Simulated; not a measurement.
Debugging a calculation of TiAl3

The input below was meant for crystalline TiAl3, with PBEsol, plane waves and PAW.

```yaml
crystal:
  lattice:
    - [2.839677, 0.0, 0.0]
    - [0.0, 4.681264, 0.0]
    - [0.0, 0.0, 4.900742]
  atoms:
    - { symbol: Ti, position: [0.0, 0.5, 0.165916] }
    - { symbol: Al, position: [0.5, 0.5, 0.667271] }
    - { symbol: Al, position: [0.5, 0.0, 0.330912] }
    - { symbol: Al, position: [0.0, 0.0, 0.8359] }
basis:
  ecutwfc: 420
kpoints:
  mp_grid: { grid: [14, 10, 10] }
hamiltonian:
  xc: pbesol
scf:
  occupations: { method: gaussian, width: 0.1 }
  n_extra_bands: 0
output:
  forces: true
  stress: true
  eigenvalues: true
```

Command:

```bash
dft run input.yaml --threads 1 --pin off --max-ram 2560MiB --backend cpu --events-out ev --progress --plain --runs-dir out
```

Output, shortened:

```text
Error: inconsistent input (scf.n_extra_bands, scf.occupations.method): n_bands = 11 leaves no empty band above the 11 bands per channel that the deck's 21 electrons occupy, and the occupations search for the Fermi level (a smearing at a finite width, or tetrahedra): a level found among occupied bands alone can fill a metal as an insulator …
```

Question: What is wrong, and how is it cured?

Answer: The fault is no empty bands beside a smearing. A smearing spreads electrons over states above the Fermi level, and these must be among the bands solved. The cure is more bands.

Fix:

```diff
 scf:
-  n_extra_bands: 0
```

The mended run converges, with a pressure of -2.44 GPa, no gap.

Time of the mended run: 26 s on 1 thread of Intel(R) Xeon(R) Platinum 8488C (Sapphire Rapids), on a shared host, peak memory 0.6 GiB.

This form isn't the usual stable structure of the compound.